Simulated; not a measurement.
EuMg2Sb2:

```
Eu Sb Mg
1.0
     4.69500    0.00000    0.00000
    -2.34750    4.06599    0.00000
     0.00000    0.00000    7.72400
Eu Sb Mg
1 2 2
Direct
  0.00000 0.00000 0.00000
  0.33333 0.66667 0.25290
  0.66667 0.33333 0.74710
  0.66667 0.33333 0.36920
  0.33333 0.66667 0.63080
```

| Quantity | Value |
| --- | --- |
| Program | unnamed code |
| Task | relaxation of cell and atoms |
| Functional | revPBE |
| Dispersion | D4 |
| Potentials or basis | built-in PAW |
| Cutoff | 420 eV (not typed: the program's choice for these potentials) |
| k mesh | 7 × 7 × 4 |
| Occupations | fermi-dirac, width 0.05 eV |
| Spin | collinear spin, ferromagnetic start |
| Starting moments | [7.0, 0.0, 0.0, 0.0, 0.0] μB |

At the start: volume 29.49 Å³/atom.

Task: Where does the relaxation end?

Result: It ends after 5 steps and the volume is 28.56 Å³/atom (-3.1 %); space group P-3m1 (No. 164, to 0.05 Å); moment 7.00 μB per cell.

Step by step:
```
step  energy change (eV)  largest force (eV/Å)  volume (Å³)
   1              0.0000                0.1092       147.45
   2             -0.0226                0.0812       142.48
   3             -0.0241                0.0538       142.51
   4             -0.0245                0.0002       142.82
   5             -0.0235                0.0001       142.82
```

Final structure:
```yaml
crystal:
  lattice:
    - [4.67309, 0.00000, 0.00000]
    - [-2.33655, 4.04702, 0.00000]
    - [0.00000, 0.00000, 7.55173]
  atoms:
    - { symbol: Eu, position: [0.00000, 0.00000, 0.00000] }
    - { symbol: Sb, position: [0.33333, 0.66667, 0.24809] }
    - { symbol: Sb, position: [0.66667, 0.33333, 0.75191] }
    - { symbol: Mg, position: [0.66667, 0.33333, 0.36875] }
    - { symbol: Mg, position: [0.33333, 0.66667, 0.63125] }
```

Caveat: the plane-wave basis is chosen anew once the cell has moved, so the energies of steps on either side of that aren't comparable; a cell with one magnetic atom can't hold antiferromagnetic order, which such compounds often take; without U or exact exchange the f levels are misplaced, which can close gaps and shift moments and volumes; pairwise dispersion overbinds metals, which lowers pressure and volume; the PAW data sets come from PBE, with cores solved anew for the run's functional, which leaves a small shift of forces and pressure.

Cost: the revPBE+D4 cell relaxation behind this (5 atoms in its input) took 56 s (wall time) on 2 threads of Arm Neoverse V2, with a peak memory of 0.63 GiB. Launch command: `dft run input.yaml --threads 2 --pin off --max-ram 5632MiB --backend cpu --events-out ev --progress --plain --runs-dir out`. The host was shared, and the program was a development build.
